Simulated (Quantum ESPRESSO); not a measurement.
# NbRh (Pmma) in Quantum ESPRESSO: band structure with PBEsol

Aim: the band structure of NbRh with PBEsol.

All numbers are computed with Quantum ESPRESSO 7.5; they aren't measurements. Logs are shortened: lines on timing, memory, paths and dates and some standing lists are left out, and cuts for length are marked.

## 1. The structure

It takes space group Pmma (No. 51, orthorhombic). Conventional cell: a = 4.510 Å, b = 2.813 Å, c = 4.808 Å, α = 90.00°, β = 90.00°, γ = 90.00°. Rh (site symmetry mm2) is surrounded by 8 Nb at 2.74 to 2.83 Å and 4 Rh at 2.80 to 2.81 Å. Nb (site symmetry mm2) has 8 Rh at 2.74 to 2.83 Å and 4 Nb at 2.81 to 2.85 Å as nearest neighbours.

## 2. Band structure, PBEsol

pw.in reads:

```
&CONTROL
  calculation = 'scf'
  prefix = 'pwscf'
  outdir = './tmp'
  pseudo_dir = './pseudo'
  tprnfor = .true.
  tstress = .true.
  disk_io = 'low'
/
&SYSTEM
  ibrav = 0
  celldm(1) = 8
  nat = 4
  ntyp = 2
  ecutwfc = 45
  ecutrho = 360
  nbnd = 38
  occupations = 'smearing'
  smearing = 'fd'
  degauss = 0.00367493
/
&ELECTRONS
  conv_thr = 8d-10
  electron_maxstep = 120
  mixing_beta = 0.5
/
ATOMIC_SPECIES
Rh   102.9055 rh_pbesol_v1.4.uspp.F.UPF
Nb    92.9064 nb_pbesol_v1.uspp.F.UPF
CELL_PARAMETERS alat
  1.0653331027578   0.0000000000000   0.0000000000000
  0.0000000000000   0.6644749485715   0.0000000000000
  0.0000000000000   0.0000000000000   1.1357254009001
ATOMIC_POSITIONS crystal
Rh     0.7500000000    0.5000000000    0.3280000000
Rh     0.2500000000    0.5000000000    0.6720000000
Nb     0.7500000000    0.0000000000    0.8180000000
Nb     0.2500000000    0.0000000000    0.1820000000
K_POINTS automatic
6 9 6 0 0 0
```

bands.in reads:

```
&CONTROL
  calculation = 'bands'
  prefix = 'pwscf'
  outdir = './tmp'
  pseudo_dir = './pseudo'
  disk_io = 'low'
  verbosity = 'high'
/
&SYSTEM
  ibrav = 0
  celldm(1) = 8
  nat = 4
  ntyp = 2
  ecutwfc = 45
  ecutrho = 360
  nbnd = 38
  occupations = 'smearing'
  smearing = 'fd'
  degauss = 0.00367493
/
&ELECTRONS
  conv_thr = 1d-08
  electron_maxstep = 120
  mixing_beta = 0.5
  diago_full_acc = .true.
  startingwfc = 'random'
/
ATOMIC_SPECIES
Rh   102.9055 rh_pbesol_v1.4.uspp.F.UPF
Nb    92.9064 nb_pbesol_v1.uspp.F.UPF
CELL_PARAMETERS alat
  1.0653331027578   0.0000000000000   0.0000000000000
  0.0000000000000   0.6644749485715   0.0000000000000
  0.0000000000000   0.0000000000000   1.1357254009001
ATOMIC_POSITIONS crystal
Rh     0.7500000000    0.5000000000    0.3280000000
Rh     0.2500000000    0.5000000000    0.6720000000
Nb     0.7500000000    0.0000000000    0.8180000000
Nb     0.2500000000    0.0000000000    0.1820000000
K_POINTS crystal
60
 0.0000000000  0.0000000000  0.0000000000 1
 0.0000000000 -0.0833333333  0.0000000000 1
 0.0000000000 -0.1666666667  0.0000000000 1
 0.0000000000 -0.2500000000  0.0000000000 1
 0.0000000000 -0.3333333333  0.0000000000 1
 0.0000000000 -0.4166666667  0.0000000000 1
 0.0000000000 -0.5000000000  0.0000000000 1
-0.1666666667 -0.5000000000  0.0000000000 1
-0.3333333333 -0.5000000000  0.0000000000 1
-0.5000000000 -0.5000000000  0.0000000000 1
-0.5000000000 -0.4166666667  0.0000000000 1
-0.5000000000 -0.3333333333  0.0000000000 1
-0.5000000000 -0.2500000000  0.0000000000 1
-0.5000000000 -0.1666666667  0.0000000000 1
-0.5000000000 -0.0833333333  0.0000000000 1
-0.5000000000  0.0000000000  0.0000000000 1
-0.3750000000  0.0000000000  0.0000000000 1
-0.2500000000  0.0000000000  0.0000000000 1
-0.1250000000  0.0000000000  0.0000000000 1
 0.0000000000  0.0000000000  0.0000000000 1
 0.0000000000  0.0000000000 -0.1666666667 1
 0.0000000000  0.0000000000 -0.3333333333 1
 0.0000000000  0.0000000000 -0.5000000000 1
 0.0000000000 -0.0714285714 -0.5000000000 1
 0.0000000000 -0.1428571429 -0.5000000000 1
 0.0000000000 -0.2142857143 -0.5000000000 1
 0.0000000000 -0.2857142857 -0.5000000000 1
 0.0000000000 -0.3571428571 -0.5000000000 1
 0.0000000000 -0.4285714286 -0.5000000000 1
 0.0000000000 -0.5000000000 -0.5000000000 1
-0.1250000000 -0.5000000000 -0.5000000000 1
-0.2500000000 -0.5000000000 -0.5000000000 1
-0.3750000000 -0.5000000000 -0.5000000000 1
-0.5000000000 -0.5000000000 -0.5000000000 1
-0.5000000000 -0.4285714286 -0.5000000000 1
-0.5000000000 -0.3571428571 -0.5000000000 1
-0.5000000000 -0.2857142857 -0.5000000000 1
-0.5000000000 -0.2142857143 -0.5000000000 1
-0.5000000000 -0.1428571429 -0.5000000000 1
-0.5000000000 -0.0714285714 -0.5000000000 1
-0.5000000000  0.0000000000 -0.5000000000 1
-0.3750000000  0.0000000000 -0.5000000000 1
-0.2500000000  0.0000000000 -0.5000000000 1
-0.1250000000  0.0000000000 -0.5000000000 1
 0.0000000000  0.0000000000 -0.5000000000 1
-0.5000000000  0.0000000000  0.0000000000 1
-0.5000000000  0.0000000000 -0.1250000000 1
-0.5000000000  0.0000000000 -0.2500000000 1
-0.5000000000  0.0000000000 -0.3750000000 1
-0.5000000000  0.0000000000 -0.5000000000 1
 0.0000000000 -0.5000000000 -0.5000000000 1
 0.0000000000 -0.5000000000 -0.3750000000 1
 0.0000000000 -0.5000000000 -0.2500000000 1
 0.0000000000 -0.5000000000 -0.1250000000 1
 0.0000000000 -0.5000000000  0.0000000000 1
-0.5000000000 -0.5000000000  0.0000000000 1
-0.5000000000 -0.5000000000 -0.1250000000 1
-0.5000000000 -0.5000000000 -0.2500000000 1
-0.5000000000 -0.5000000000 -0.3750000000 1
-0.5000000000 -0.5000000000 -0.5000000000 1
```

Potentials or basis: GBRV 1.5 PBEsol.

The run is started by

```sh
$ OMP_NUM_THREADS=1 mpirun -n 2 pw.x -nk 2 -in pw.in > pw.out
$ OMP_NUM_THREADS=1 mpirun -n 2 pw.x -nk 2 -in bands.in > bands.out
```

pw.out:

```text
This program is part of the open-source Quantum ESPRESSO suite
     for quantum simulation of materials; please cite
         "P. Giannozzi et al., J. Phys.:Condens. Matter 21 395502 (2009);
         "P. Giannozzi et al., J. Phys.:Condens. Matter 29 465901 (2017);
         "P. Giannozzi et al., J. Chem. Phys. 152 154105 (2020);
     in publications or presentations arising from this work. More details at

     Message from routine setup:
     using ibrav=0 with symmetry is DISCOURAGED, use correct ibrav instead

     K-points division:     npool     =       2
     Subspace diagonalization in iterative solution of the eigenvalue problem:
     a serial algorithm will be used

     G-vector sticks info
     --------------------
     sticks:   dense  smooth     PW     G-vecs:    dense   smooth      PW
     Sum        1303     655    201                47505    16801    2853

     Using Slab Decomposition

     bravais-lattice index     =            0
     lattice parameter (alat)  =       8.0000  a.u.
     unit-cell volume          =     411.6303 (a.u.)^3
     number of atoms/cell      =            4
     number of atomic types    =            2
     number of electrons       =        56.00
     number of Kohn-Sham states=           38
     kinetic-energy cutoff     =      45.0000  Ry
     charge density cutoff     =     360.0000  Ry
     scf convergence threshold =      8.0E-10
     mixing beta               =       0.5000
     number of iterations used =            8  plain     mixing
     Exchange-correlation= SLA  PW   PSX  PSC
                           (   1   4  10   8   0   0   0)

     celldm(1)=   8.000000  celldm(2)=   0.000000  celldm(3)=   0.000000
     celldm(4)=   0.000000  celldm(5)=   0.000000  celldm(6)=   0.000000

     crystal axes: (cart. coord. in units of alat)
               a(1) = (   1.065333   0.000000   0.000000 )
               a(2) = (   0.000000   0.664475   0.000000 )
               a(3) = (   0.000000   0.000000   1.135725 )

     reciprocal axes: (cart. coord. in units 2 pi/alat)
               b(1) = (  0.938674  0.000000  0.000000 )
               b(2) = (  0.000000  1.504948  0.000000 )
               b(3) = (  0.000000  0.000000  0.880495 )

     PseudoPot. # 1 for Rh read from file:
     rh_pbesol_v1.4.uspp.F.UPF
     Pseudo is Ultrasoft + core correction, Zval = 15.0
     Generated by new atomic code, or converted to UPF format
     Using radial grid of  969 points,  7 beta functions with:
                l(1) =   0
                l(2) =   0
                l(3) =   1
                l(4) =   1
                l(5) =   2
                l(6) =   2
                l(7) =   2
     Q(r) pseudized with  8 coefficients,  rinner =    1.200   1.200   1.200
                                                       1.200   1.200

     PseudoPot. # 2 for Nb read from file:
     nb_pbesol_v1.uspp.F.UPF
     Pseudo is Ultrasoft + core correction, Zval = 13.0
     Generated by new atomic code, or converted to UPF format
     Using radial grid of  887 points,  6 beta functions with:
                l(1) =   0
                l(2) =   0
                l(3) =   1
                l(4) =   1
                l(5) =   2
                l(6) =   2
     Q(r) pseudized with  6 coefficients,  rinner =    1.000   1.000   1.000
                                                       1.000   1.000

     atomic species   valence    mass     pseudopotential
     Rh               15.00   102.90550     Rh( 1.00)
     Nb               13.00    92.90640     Nb( 1.00)

      8 Sym. Ops., with inversion, found ( 4 have fractional translation)

   Cartesian axes

     site n.     atom                  positions (alat units)
         1        Rh     tau(   1) = (   0.7989998   0.3322375   0.3725179  )
         2        Rh     tau(   2) = (   0.2663333   0.3322375   0.7632075  )
         3        Nb     tau(   3) = (   0.7989998   0.0000000   0.9290234  )
         4        Nb     tau(   4) = (   0.2663333   0.0000000   0.2067020  )

     number of k points=    80  Fermi-Dirac smearing, width (Ry)=  0.0037
                       cart. coord. in units 2pi/alat
        k(    1) = (   0.0000000   0.0000000   0.0000000), wk =   0.0061728
        k(    2) = (   0.0000000   0.0000000   0.1467491), wk =   0.0123457
        k(    3) = (   0.0000000   0.0000000   0.2934982), wk =   0.0123457
        k(    4) = (   0.0000000   0.0000000  -0.4402473), wk =   0.0061728
        k(    5) = (   0.0000000   0.1672164   0.0000000), wk =   0.0123457
        k(    6) = (   0.0000000   0.1672164   0.1467491), wk =   0.0246914
[... 72 lines left out ...]
        k(   79) = (  -0.4693368   0.6688656   0.2934982), wk =   0.0246914
        k(   80) = (  -0.4693368   0.6688656  -0.4402473), wk =   0.0123457

     Dense  grid:    47505 G-vectors     FFT dimensions: (  54,  36,  60)

     Smooth grid:    16801 G-vectors     FFT dimensions: (  40,  24,  40)

     Initial potential from superposition of free atoms

     starting charge      54.9949, renormalised to      56.0000

     negative rho (up, down):  1.082E-01 0.000E+00
     Starting wfcs are   50 randomized atomic wfcs

     Self-consistent Calculation

     iteration #  1     ecut=    45.00 Ry     beta= 0.50
     Davidson diagonalization with overlap
     ethr =  1.00E-02,  avg # of iterations =  2.0

     negative rho (up, down):  1.123E-01 0.000E+00
[... 85 lines left out ...]
     iteration # 11     ecut=    45.00 Ry     beta= 0.50
     Davidson diagonalization with overlap
     ethr =  1.46E-12,  avg # of iterations =  2.2

     negative rho (up, down):  1.147E-01 0.000E+00

     End of self-consistent calculation

          k = 0.0000 0.0000 0.0000 (  2127 PWs)   bands (ev):

   -34.3082 -34.1953 -26.0478 -26.0118 -25.9294 -25.8768 -25.8452 -25.8203
   -10.6786 -10.5610 -10.2383 -10.1117  -9.8220  -9.7369  13.2183  15.0820
    15.1594  15.5077  15.7311  17.9441  18.0704  18.1584  18.7669  18.7935
    18.8513  19.1650  19.8034  20.2822  20.2932  20.7007  21.8751  23.4674
    23.8314  24.0926  24.6117  24.7497  25.6549  27.4614
[... 491 lines left out ...]
   -34.2561 -34.2561 -26.0275 -26.0275 -25.8903 -25.8903 -25.8324 -25.8324
   -10.6906 -10.6906 -10.1484 -10.1484  -9.7846  -9.7846  15.5273  15.5273
    16.0010  16.0010  16.6391  16.6391  17.7333  17.7333  18.5087  18.5087
    19.0796  19.0796  19.3400  19.3400  20.0808  20.0808  22.2480  22.2480
    22.6497  22.6497  24.1779  24.1779  24.5244  24.5244

          k =-0.4693 0.0000-0.4402 (  2116 PWs)   bands (ev):

   -34.2567 -34.2567 -26.0256 -26.0256 -25.8900 -25.8900 -25.8323 -25.8323
   -10.7037 -10.7037 -10.1426 -10.1426  -9.7853  -9.7853  15.7298  15.7298
    16.2327  16.2327  16.7686  16.7686  17.6671  17.6671  18.6396  18.6396
    18.8920  18.8920  19.3793  19.3793  19.5084  19.5084  22.1816  22.1816
    22.4008  22.4008  24.1063  24.1063  24.4982  24.4982
[... 19 lines left out ...]
   -34.2409 -34.2409 -26.0256 -26.0256 -25.8876 -25.8876 -25.8625 -25.8625
   -10.6721 -10.6721 -10.1349 -10.1349  -9.9139  -9.9139  15.7365  15.7365
    16.1313  16.1313  16.7089  16.7089  17.6238  17.6238  18.2749  18.2749
    18.8642  18.8642  19.6395  19.6395  20.0047  20.0047  22.1154  22.1154
    23.1487  23.1487  24.0914  24.0914  24.8168  24.8168

          k =-0.4693 0.1672-0.4402 (  2100 PWs)   bands (ev):

   -34.2414 -34.2414 -26.0240 -26.0240 -25.8872 -25.8872 -25.8625 -25.8625
   -10.6838 -10.6838 -10.1290 -10.1290  -9.9141  -9.9141  15.9116  15.9116
    16.2778  16.2778  16.8555  16.8555  17.6470  17.6470  18.2648  18.2648
    18.5461  18.5461  19.5153  19.5153  19.9385  19.9385  22.2534  22.2534
    22.8217  22.8217  24.0406  24.0406  24.6029  24.6029
[... 19 lines left out ...]
   -34.2022 -34.2022 -26.0207 -26.0207 -25.9384 -25.9384 -25.8804 -25.8804
   -10.6250 -10.6250 -10.2324 -10.2324 -10.1000 -10.1000  15.8550  15.8550
    16.0760  16.0760  17.1148  17.1148  17.4770  17.4770  17.9179  17.9179
    18.8601  18.8601  19.7505  19.7505  20.6704  20.6704  22.2244  22.2244
    23.5857  23.5857  24.0274  24.0274  25.5428  25.5428

          k =-0.4693 0.3344-0.4402 (  2096 PWs)   bands (ev):

   -34.2024 -34.2024 -26.0200 -26.0200 -25.9388 -25.9388 -25.8798 -25.8798
   -10.6333 -10.6333 -10.2313 -10.2313 -10.0941 -10.0941  15.8449  15.8449
    16.0687  16.0687  17.2996  17.2996  17.4247  17.4247  17.7665  17.7665
    18.9664  18.9664  19.7209  19.7209  20.6591  20.6591  22.8361  22.8361
    23.2923  23.2923  23.9189  23.9189  24.8812  24.8812
[... 19 lines left out ...]
   -34.1577 -34.1577 -26.0240 -26.0240 -26.0150 -26.0150 -25.8724 -25.8724
   -10.5838 -10.5838 -10.5666 -10.5666 -10.0604 -10.0604  15.5517  15.5517
    15.7586  15.7586  16.9183  16.9183  17.1510  17.1510  18.6199  18.6199
    19.4044  19.4044  20.2892  20.2892  21.4575  21.4575  22.6003  22.6003
    23.7366  23.7366  24.2439  24.2439  26.2260  26.2260

          k =-0.4693 0.5016-0.4402 (  2084 PWs)   bands (ev):

   -34.1577 -34.1577 -26.0244 -26.0244 -26.0156 -26.0156 -25.8716 -25.8716
   -10.5810 -10.5810 -10.5712 -10.5712 -10.0545 -10.0545  15.4673  15.4673
    15.5790  15.5790  16.8835  16.8835  16.9964  16.9964  18.8702  18.8702
    19.6307  19.6307  20.3597  20.3597  21.7577  21.7577  23.2670  23.2670
    23.5282  23.5282  24.0567  24.0567  25.2547  25.2547
[... 19 lines left out ...]
   -34.1284 -34.1284 -26.0790 -26.0790 -26.0117 -26.0117 -25.8671 -25.8671
   -10.7985 -10.7985 -10.5353 -10.5353 -10.0343 -10.0343  15.3412  15.3412
    15.4468  15.4468  16.7278  16.7278  16.7957  16.7957  19.0452  19.0452
    20.5131  20.5131  20.9582  20.9582  21.5677  21.5677  22.3714  22.3714
    24.3214  24.3214  24.8454  24.8454  26.3618  26.3618

          k =-0.4693 0.6689-0.4402 (  2100 PWs)   bands (ev):

   -34.1282 -34.1282 -26.0798 -26.0798 -26.0129 -26.0129 -25.8662 -25.8662
   -10.7952 -10.7952 -10.5371 -10.5371 -10.0284 -10.0284  15.1712  15.1712
    15.2698  15.2698  16.6301  16.6301  16.6657  16.6657  19.3522  19.3522
    20.7501  20.7501  21.1935  21.1935  22.1568  22.1568  22.7121  22.7121
    24.1922  24.1922  24.5066  24.5066  25.6207  25.6207

     the Fermi energy is    20.4151 ev

!    total energy              =    -578.29006494 Ry
     estimated scf accuracy    <          3.9E-11 Ry
     smearing contrib. (-TS)   =      -0.00280418 Ry
     internal energy E=F+TS    =    -578.28726076 Ry

     The total energy is F=E-TS. E is the sum of the following terms:
     one-electron contribution =     -80.12037930 Ry
     hartree contribution      =      82.18871564 Ry
     xc contribution           =     -96.34661434 Ry
     ewald contribution        =    -484.00898276 Ry

     convergence has been achieved in  11 iterations

     negative rho (up, down):  1.147E-01 0.000E+00

     Forces acting on atoms (cartesian axes, Ry/au):

     atom    1 type  1   force =     0.00000000    0.00000000   -0.02599976
     atom    2 type  1   force =     0.00000000    0.00000000    0.02599976
     atom    3 type  2   force =     0.00000000    0.00000000   -0.01529410
     atom    4 type  2   force =     0.00000000    0.00000000    0.01529410

     Total force =     0.042659     Total SCF correction =     0.000005

     Computing stress (Cartesian axis) and pressure

     negative rho (up, down):  1.147E-01 0.000E+00
          total   stress  (Ry/bohr**3)                   (kbar)     P=       14.19
   0.00007633   0.00000000   0.00000000           11.23        0.00        0.00
   0.00000000  -0.00016432   0.00000000            0.00      -24.17        0.00
   0.00000000   0.00000000   0.00037743            0.00        0.00       55.52

=------------------------------------------------------------------------------=
   JOB DONE.
=------------------------------------------------------------------------------=
```

It took 87 s on 2 MPI ranks of Intel Xeon Platinum 8488C (Sapphire Rapids), shared host; peak memory 0.46 GiB.

Results:

```
Free energy            : -7868.0372 eV
Pressure               : 1.4 GPa
Largest force          : 0.668 eV/Å
Band gap on the k mesh : none (metal or under the smearing width)
```

Forces on the atoms (eV/Å):
```
Rh   0.000  0.000 -0.668
Rh   0.000  0.000  0.668
Nb   0.000  0.000 -0.393
Nb   0.000  0.000  0.393
```

Stress tensor (GPa, compression positive):
```
 1.12  0.00  0.00
 0.00 -2.42  0.00
 0.00  0.00  5.55
```

Levels at the corners of the path, in eV from the Fermi level:
```tsv
point	band 25	band 26	band 27	band 28	band 29	band 30	band 31	band 32
Γ	-1.56	-1.25	-0.61	-0.13	-0.12	0.29	1.46	3.05
X	-1.97	-0.85	-0.60	-0.60	-0.23	0.72	1.95	2.70
S	-1.03	-1.03	-0.81	-0.81	0.63	0.63	1.28	1.28
Y	-1.14	-1.14	-1.13	-1.13	1.09	1.09	1.74	1.74
Γ	-1.56	-1.25	-0.61	-0.13	-0.12	0.29	1.46	3.05
Z	-1.54	-1.52	-1.16	-1.02	-0.62	-0.32	0.14	1.69
U	-0.90	-0.61	-0.17	0.04	1.29	1.41	1.81	4.04
R	0.59	0.59	1.02	1.02	1.84	1.84	1.94	1.94
T	-1.52	-1.52	-1.04	-1.04	-0.91	-0.91	1.77	1.77
Z	-1.54	-1.52	-1.16	-1.02	-0.62	-0.32	0.14	1.69
Y	-1.14	-1.14	-1.13	-1.13	1.09	1.09	1.74	1.74
T	-1.52	-1.52	-1.04	-1.04	-0.91	-0.91	1.77	1.77
U	-0.90	-0.61	-0.17	0.04	1.29	1.41	1.81	4.04
X	-1.97	-0.85	-0.60	-0.60	-0.23	0.72	1.95	2.70
S	-1.03	-1.03	-0.81	-0.81	0.63	0.63	1.28	1.28
R	0.59	0.59	1.02	1.02	1.84	1.84	1.94	1.94
```

## 3. The reference run

An earlier run on the cell as given: functional PBEsol; potentials or basis GBRV 1.5 PBEsol; cutoff 612 eV; density cutoff 4898 eV; k mesh 6 × 9 × 6; occupations fermi-dirac, width 0.05 eV; no spin polarisation.

* Pressure: 1.4 GPa
* Largest force: 0.668 eV/Å
* Band gap on the k mesh: none (metal or under the smearing width)
